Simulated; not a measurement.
# Pd (P6_3/mmc): settings compared, part 2 of 2

Earlier steps stand in the parts before.

### Step 4. Band structure, LDA, spin-orbit coupling, no magnetisation

Contents of input.yaml:

```yaml
crystal:
  lattice:
    - [2.7836650458, 0.0, 0.0]
    - [-1.3918325229, 2.4107246453, 0.0]
    - [0.0, 0.0, 4.628893]
  atoms:
    - { symbol: Pd, position: [0.3333333333, 0.6666666667, 0.25] }
    - { symbol: Pd, position: [0.6666666667, 0.3333333333, 0.75] }
hamiltonian:
  xc: lda
  pseudopotentials: { kind: paw_fr }
magnetization:
  noncollinear: true
  spin_orbit: true
kpoints:
  mp_grid: { grid: [8, 8, 5] }
  band_path:
    path:
      - [[0.0, 0.0, 0.0], [0.5, 0.0, 0.0], [0.3333333333, 0.3333333333, 0.0], [0.0, 0.0, 0.0], [0.0, 0.0, 0.5], [0.5, 0.0, 0.5], [0.3333333333, 0.3333333333, 0.5], [0.0, 0.0, 0.5]]
      - [[0.5, 0.0, 0.5], [0.5, 0.0, 0.0]]
      - [[0.3333333333, 0.3333333333, 0.0], [0.3333333333, 0.3333333333, 0.5]]
    npoints: 14
scf:
  occupations: { method: fermi_dirac, width: 0.05 }
  n_extra_bands: 6
output:
  forces: true
  stress: true
  eigenvalues: true
  fatbands: false
  write_density: true
  write_potential: true
  elf: true
  volumetric_format: npy
```

Potentials or basis: built-in PAW.

Launch:

```console
$ dft run input.yaml --threads 2 --pin off --max-ram 5632MiB --backend cpu --events-out ev --progress --plain --runs-dir out
```

The program printed:

```text
Warning: RAYON_NUM_THREADS=2 ignored (pool sized by the plan → 2); use --threads N
scf.n_extra_bands = 6 over 36 filled bands (N_el = 36.0): the run solves 42 bands
Engine: dft, aarch64-unknown-linux-gnu
Pseudopotentials: kind: paw_fr
Pseudopotential: Pd, paw_fr, valence charge 18, recommended cutoff 420 eV (normal), Pd.paw#standard-fr
Functional definition: SPW92
  exchange = slater_x
  correlation = pw_c
non-collinear run that drives no moment, with spin-orbit: no starting moment large enough to seed its density (crystal.atoms[].spin), no starting occupations that ask for one, no magnetisation constraint and no magnetic field, so the semilocal B_xc is pinned to zero
Crystal: 2 atoms, lattice volume = 31.063 Å³
Basis set: ecut = 420 eV, 591 PW (Γ)
Bands: 42, of which v1, the nominal top of the filled ones, is band 36 counted from 1 (35 counted from 0)
[... 44 lines left out ...]
  E_vpaw       = -662.496036  (= ΣTr[D̂ρ^β])
  E_aug_tail   = 0.000421  (compensation charges beyond the density's cutoff)
  E_ewald      = -5400.472451
  E_core_change = 1.368619  (= ΣΔE_core)
  E_smearing   = -0.033991  (= −TS)
  E_closure    = 0.000000  (closes the sum)
  Σ components = -13692.968600   (vs F -13692.968600, Δ=0.00e0)
--- Forces (eV/Å), atoms counted from 1 ---
  atom   1  Pd    -0.00000000     0.00000000     0.00000000
  atom   2  Pd     0.00000000    -0.00000000     0.00000000
  max |Σ_I F_I| component: 2.31e-18 eV/Å
--- Stress (GPa, compression-positive) ---
      -15.903797       0.000000       0.000000
       -0.000000     -15.903797       0.000000
        0.000000       0.000000     -14.590785
  P = ⅓ Tr σ = -15.4661 GPa (-154.661 kbar)
--- Band table (eV; the first three rows and the last of 30) ---
  k-point 0: bands = ["-65.6659", "-65.6659", "-65.6259", "-65.6259", "-34.5516", "-34.5516", "-34.4377", "-34.4377", "-30.0849", "-30.0849", "-29.9200", "-29.9200", "-29.8710", "-29.8710", "-29.8293", "-29.8293", "11.2424", "11.2424", "13.1306", "13.1306", "15.3435", "15.3435", "15.3716", "15.3716", "15.6702", "15.6702", "15.7578", "15.7578", "16.0945", "16.0945", "16.5192", "16.5192", "16.7127", "16.7127", "17.8081", "17.8081", "18.0488", "18.0488", "19.0081", "19.0081", "24.6652", "24.6652"]
  k-point 1: bands = ["-65.6621", "-65.6621", "-65.6298", "-65.6298", "-34.5406", "-34.5406", "-34.4484", "-34.4484", "-30.0611", "-30.0611", "-29.9153", "-29.9153", "-29.8757", "-29.8757", "-29.8544", "-29.8544", "11.5737", "11.5737", "13.1730", "13.1730", "15.2616", "15.2616", "15.3264", "15.3264", "15.5926", "15.5926", "15.6803", "15.6803", "15.9818", "15.9818", "16.7649", "16.7649", "16.9173", "16.9173", "17.6307", "17.6307", "17.8580", "17.8580", "17.9883", "17.9883", "26.4919", "26.4919"]
  k-point 2: bands = ["-65.6521", "-65.6521", "-65.6398", "-65.6398", "-34.5118", "-34.5118", "-34.4766", "-34.4766", "-29.9984", "-29.9984", "-29.9194", "-29.9194", "-29.9031", "-29.9031", "-29.8880", "-29.8880", "12.4189", "12.4189", "13.1040", "13.1040", "15.2072", "15.2072", "15.3156", "15.3156", "15.4271", "15.4271", "15.6491", "15.6491", "15.7418", "15.7418", "15.9379", "15.9379", "17.2244", "17.2244", "17.3551", "17.3551", "17.6097", "17.6097", "17.7605", "17.7605", "29.9398", "29.9398"]
  k-point 29: bands = ["-65.6119", "-65.6119", "-65.6103", "-65.6103", "-34.5916", "-34.5916", "-34.5872", "-34.5872", "-30.1500", "-30.1500", "-30.1130", "-30.1130", "-29.9925", "-29.9925", "-29.9547", "-29.9547", "13.9725", "13.9725", "14.2639", "14.2639", "14.6216", "14.6216", "14.8361", "14.8361", "15.3335", "15.3335", "15.8101", "15.8101", "16.5001", "16.5001", "16.8151", "16.8151", "17.9027", "17.9027", "18.0838", "18.0838", "23.6365", "23.6365", "23.7741", "23.7741", "26.4597", "26.4597"]
```

Run time: 11 s. Hardware: 2 threads of Arm Neoverse V2, shared host; peak memory 0.44 GiB.

What came out:

* Free energy: -13692.9686 eV
* Pressure: -15.5 GPa
* Band gap on the k mesh: none (metal or under the smearing width)

Levels at the corners of the path, in eV from the Fermi level:
```
point  band 32  band 33  band 34  band 35  band 36  band 37  band 38  band 39  band 40  band 41
    Γ    -1.66    -1.46    -1.46    -0.37    -0.37    -0.13    -0.13     0.83     0.83     6.49
    M    -0.06    -0.03    -0.03     0.21     0.21     2.45     2.45     4.26     4.26     9.09
    K    -0.60    -0.42    -0.42    -0.36    -0.36     5.69     5.69     5.78     5.78     5.84
    Γ    -1.66    -1.46    -1.46    -0.37    -0.37    -0.13    -0.13     0.83     0.83     6.49
    A    -2.47    -0.74    -0.74    -0.74    -0.74    -0.60    -0.60    -0.60    -0.60    13.54
    L    -0.48     0.10     0.10     0.10     0.10     2.51     2.51     2.51     2.51     7.71
    H    -1.58    -0.23    -0.23    -0.16    -0.16     6.59     6.59     6.70     6.70     8.34
    A    -2.47    -0.74    -0.74    -0.74    -0.74    -0.60    -0.60    -0.60    -0.60    13.54
    L    -0.48     0.10     0.10     0.10     0.10     2.51     2.51     2.51     2.51     7.71
    M    -0.06    -0.03    -0.03     0.21     0.21     2.45     2.45     4.26     4.26     9.09
    K    -0.60    -0.42    -0.42    -0.36    -0.36     5.69     5.69     5.78     5.78     5.84
    H    -1.58    -0.23    -0.23    -0.16    -0.16     6.59     6.59     6.70     6.70     8.34
```

Caveat: so large a pressure means that the cell lies far from this level's equilibrium, or that cutoff or potentials fall short; the PAW data sets come from PBE, with cores solved anew for the run's functional, which leaves a small shift of forces and pressure.

### Step 5. Band structure, PBEsol

input.yaml: that of step 4 with these lines changed.

```diff
@@ -9,9 +9,6 @@
 hamiltonian:
-  xc: lda
-  pseudopotentials: { kind: paw_fr }
-magnetization:
-  noncollinear: true
-  spin_orbit: true
+  xc: pbesol
+  pseudopotentials: { kind: paw }
 kpoints:
-  mp_grid: { grid: [8, 8, 5] }
+  mp_grid: { grid: [11, 11, 6] }
   band_path:
@@ -30,5 +27 @@
   fatbands: false
-  write_density: true
-  write_potential: true
-  elf: true
-  volumetric_format: npy
```

Launch:

```console
$ dft run input.yaml --threads 2 --pin off --max-ram 5632MiB --backend cpu --events-out ev --progress --plain --runs-dir out
```

Run time: 1.9 s. Hardware: 2 threads of Arm Neoverse V2, shared host; peak memory 0.3 GiB.

The run converged. Its results:

```
Free energy            : -13813.1656 eV
Pressure               : -10.3 GPa
Band gap on the k mesh : none (metal or under the smearing width)
```

Stress tensor (GPa, compression positive):
```
-10.51   0.00   0.00
  0.00 -10.51   0.00
  0.00   0.00  -9.97
```

Levels at the corners of the path, in eV from the Fermi level:
```
point  band 16  band 17  band 18  band 19  band 20  band 21
    Γ    -1.57    -1.57    -0.23    -0.23     0.87     6.57
    M     0.00     0.02     0.18     2.48     4.32     9.28
    K    -0.48    -0.48    -0.35     5.71     5.89     5.89
    Γ    -1.57    -1.57    -0.23    -0.23     0.87     6.57
    A    -2.59    -0.66    -0.66    -0.66    -0.66    13.59
    L    -0.45     0.11     0.11     2.56     2.56     7.80
    H    -1.70    -0.17    -0.17     6.70     6.70     8.43
    A    -2.59    -0.66    -0.66    -0.66    -0.66    13.59
    L    -0.45     0.11     0.11     2.56     2.56     7.80
    M     0.00     0.02     0.18     2.48     4.32     9.28
    K    -0.48    -0.48    -0.35     5.71     5.89     5.89
    H    -1.70    -0.17    -0.17     6.70     6.70     8.43
```

Caveat: the PAW data sets come from PBE, with cores solved anew for the run's functional, which leaves a small shift of forces and pressure.

### Step 6. Summary

| task | level | spin | k mesh | atoms under strain | points for each segment of the path | gap on the mesh (eV) | pressure (GPa) |
| --- | --- | --- | --- | --- | --- | --- | --- |
| elastic constants | LDA | off | 8 × 8 × 5 | clamped | - | none | -15.6 |
| phonons | PBE | off | 8 × 8 × 5 | - | - | none | - |
| band structure | LDA | SOC, no magnetisation | 8 × 8 × 5 | - | 14 | none | -15.5 |
| band structure | PBEsol | off | 11 × 11 × 6 | - | 14 | none | -10.3 |

Alike in all rows: potentials or basis built-in PAW; cell as given; cutoff (eV) 420; smearing fermi-dirac 0.05 eV.

Every run on the cell as given and a fine mesh finds a metal. The pressure there spans -15.6 GPa (LDA) to -10.3 GPa (PBEsol); a positive pressure means that this level wants a larger cell, a negative one a smaller.

Caveats: the PAW data sets come from PBE, with cores solved anew for the run's functional, which leaves a small shift of forces and pressure (some runs); so large a pressure means that the cell lies far from this level's equilibrium, or that cutoff or potentials fall short (some runs); the cell is more than 3 GPa from zero pressure, which shifts response properties (some runs); elastic constants of metals need much finer meshes, so these are rough (some runs).

Total energies depend on the potentials used, so only differences within one code and one set of settings carry meaning.
